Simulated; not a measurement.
## Zr3N4: 91Zr nuclear quadrupole resonance

Cell: a structure deposited in the COD.

Space group I-43d (No. 220); a = 6.7400 Å.

```
site  Wyckoff  site symmetry       x       y       z
  Zr      12a           -4..  0.3750  0.0000  0.2500
   N      16c            .3.  0.0630  0.0630  0.0630
```

One atom of each set is listed; the run and its k-mesh use a cell of 14 atoms with edges of 5.84, 5.84, 5.84 Å.

Computed with an electronic-structure code: DFT, PBE, plane waves and PAW, scalar-relativistic, 420 eV cutoff, Γ-centred 6×6×6 k-points, Fermi–Dirac smearing 0.02 eV.

91Zr: I = 5/2, Q = -176.0 mb (year-2017 value). Static lattice, zero field.

Q: The simulated lines lie at 8.94, 17.9 MHz. What are |C_Q|, η and |V_zz| at Zr?

A: For I = 5/2 and η = 0 the lines are 3|C_Q|/20 and twice that; η pulls their ratio below 2. Here |C_Q| = 59.6 MHz, η = 0.00 and |V_zz| = 14.01 × 10²¹ V/m². The calculation gives V_zz positive; the lines don't show the sign. The site has 8 N at 2.19–2.49 Å.

An axis of threefold or higher order runs through Zr, so V_zz lies along it and η is zero.

The calculated pressure of 8 GPa (PBE) comes partly from the unrelaxed atoms: it is 4.2 GPa once they are relaxed in the same cell. The largest force is 0.3 eV/Å, so the atoms aren't at the calculated equilibrium and relaxing them would move these values. Without spin–orbit coupling (the program notes it for Zr) the gradients can shift by some per cent, and by up to a factor of two, as the program warns.

Run times: of two timed runs behind this (inputs of 14 atoms), the shorter took 9.9 s of wall time and the longer 23 s, on one thread of Intel Xeon 6975P-C (Granite Rapids). Launch command: `dft run input.yaml --threads 1 --pin off --max-ram 2560MiB --backend cpu --events-out ev --progress --plain --runs-dir out`. The hosts were shared, and the program was a development build.
